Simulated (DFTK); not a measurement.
**TiRu under changes of volume**

One of the cells (14.425 Å³/atom); the others are scaled copies at fixed shape and fractional positions:

```xyz
2
Lattice="3.0670 0.0000 0.0000 0.0000 3.0670 0.0000 0.0000 0.0000 3.0670" Properties=species:S:1:pos:R:3 pbc="T T T"
Ru    0.0000    0.0000    0.0000
Ti    1.5335    1.5335    1.5335
```

| Item | Value |
| --- | --- |
| Program | DFTK 0.8.2 |
| Functional | PBEsol |
| Potentials or basis | dojo.nc.sr.pbesol.v0_4_1.standard.upf (PBEsol) |
| Cutoff | 1143 eV |
| k mesh | 9 × 9 × 9 |
| Occupations | fermi-dirac, width 0.05 eV |
| Spin | no spin polarisation |

```csv
volume (Å³/atom),energy over the lowest point (meV/atom),pressure (GPa)
13.559,19.76,11.0
13.848,?,?
14.136,0.00,0.2
14.425,3.75,-4.4
14.713,15.35,-8.5
15.002,34.00,-12.2
15.290,58.94,-15.5
```

Question: What does the run at 13.848 Å³/atom give?

Answer: Energy over the lowest point 5.00 meV/atom; pressure 5.3 GPa.

Worked out: A Birch-Murnaghan fit of order 3 (a polynomial in V^(-2/3)) to the other rows has its minimum at 14.15 Å³/atom with B0 = V·E''(V) = 237 GPa and B' = 4.3. It gives 4.99 meV/atom at 13.848 Å³/atom, against the run's 5.00, and -dE/dV = 5.4 GPa, against 5.3.

Energies are extrapolated to zero smearing.

Cost: 7 timed runs behind this (PBEsol single point; inputs of 2 atoms) needed 58 to 73 s of wall time each (median 61 s), on one thread of Intel Xeon Platinum 8259CL (Skylake/Cascade Lake). Launch command: `julia --threads=1 run.jl`. The hosts were shared, so the times are rough.
